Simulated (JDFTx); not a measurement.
MgRh:

```
Rh Mg
1.0
     3.09920    0.00000    0.00000
     0.00000    3.09920    0.00000
     0.00000    0.00000    3.09920
Rh Mg
1 1
Direct
  0.50000 0.50000 0.50000
  0.00000 0.00000 0.00000
```

* Program: JDFTx 1.7.0 (patched build)
* Task: single point
* Functional: PBE
* Potentials or basis: PseudoDojo-SR-PBE-0.5-standard
* Cutoff: 1197 eV
* Density cutoff: 9578 eV
* k mesh: 9 × 9 × 9
* Occupations: fermi-dirac, width 0.05 eV
* Spin: no spin polarisation

On this cell: pressure 2.8 GPa; largest force zero by symmetry; band gap on the k mesh none (metal or under the smearing width).

The same run follows on a disturbed copy (atoms moved at random, drawn with an rms of 0.05 Å):

```
Rh Mg
1.0
     3.09920    0.00000    0.00000
     0.00000    3.09920    0.00000
     0.00000    0.00000    3.09920
Rh Mg
1 1
Cartesian
  1.5267 1.6441 1.5722
  0.0273 0.0570 -0.0002
```

**Question.** What does the disturbed cell give?

**Answer.** The energy (extrapolated to zero smearing) moves by +6.5 meV/atom; pressure 3.0 GPa; largest force 0.389 eV/Å; band gap on the k mesh none (metal or under the smearing width).

Forces on the atoms (eV/Å):
```
Rh   0.292 -0.219 -0.134
Mg  -0.292  0.219  0.134
```

Stress tensor (GPa, compression positive):
```
 2.95 -0.17 -0.11
-0.17  3.01  0.08
-0.11  0.08  3.06
```

Of two timed runs behind this (PBE single point; inputs of 2 atoms), the shorter needed 57 s of wall time and the longer 9.3 min, on one thread of Arm Neoverse V2. Launch command: `jdftx -c 1 -i MgRh.in -o MgRh.out`. The hosts were shared with other jobs, which can slow a run.
